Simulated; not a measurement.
AlRh under pressure: fit and missing row

AlRh, Pm-3m, a = 3.001 Å. The structure is a Materials Project entry; whether it is the stable form wasn't checked. The program: PBE, PAW, 420 eV, Γ-centred 14×14×14 mesh on 2 atoms, Gaussian smearing 0.10 eV; no spin polarisation. Cell and atoms are relaxed at each pressure, and no other structure is tried, so the rows at high pressure may lie past a change of phase.

| V (Å³/atom) | P (GPa) |
| --- | --- |
| ? | 89.99 |
| 11.366 | 50.00 |
| 12.207 | 25.00 |
| 12.802 | 11.94 |
| 13.247 | 4.05 |
| 13.444 | 1.00 |
| 13.514 | -0.02 |
| 13.583 | -1.00 |

**Question.** Take V0 = 13.514 Å³/atom, count pressures from its P0 = -0.02 GPa, fit the third-order Birch–Murnaghan form to the other rows, and predict the missing volume.

**Answer.** With the Eulerian strain f = ½[(V0/V)^(2/3) − 1] and y = (P − P0)/[3f(1 + 2f)^(5/2)], the form is the line y = B0 + 1.5 B0 (B0′ − 4) f. Rows (f, y): 0.06116, 204.3; 0.03508, 200.7; 0.01837, 198.3; 0.00670, 195.9; 0.00173, 194.8; -0.00169, 194.9. Means f = 0.02022, y = 198.15; Σ(Δf)² = 0.002905, ΣΔfΔy = 0.4530; the slope is their ratio. y = 195.0 + 155.9 f GPa, so B0 = 195.0 GPa and B0′ = 4 + 2 × (155.9)/(3 × 195.0) = 4.53. P = 89.99 GPa is met at f = 0.09334 (y = 209.55), so V = V0 (1 + 2f)^(−3/2) = 10.454 Å³/atom. The run gave 10.444 Å³/atom, so the fit is 0.010 Å³/atom too high, 0.32 % of the span of the series, against an rms of 0.0010 Å³/atom on the fitted rows. The row lies outside the fitted range. The points of y bend away from a line: a fourth-order term fitted to them gives P = 89.75 GPa at this row's volume (the line 90.53, the run 89.99). Also, this row ran on the mesh 16×16×16, its neighbour on 14×14×14, which can shift it a little.

The mesh isn't the same in all rows (14×14×14, 16×16×16).

Cost: 8 of the runs behind this (inputs of 2 atoms) took 1.1 to 11 s of wall time each (median 8.3 s), on 1 to 4 threads of AMD EPYC 9R45 (Zen 5), where recorded. Among them: PBE cell relaxation, 1.1 s on 4 threads. Some hosts were shared with other jobs. The program was a development build.
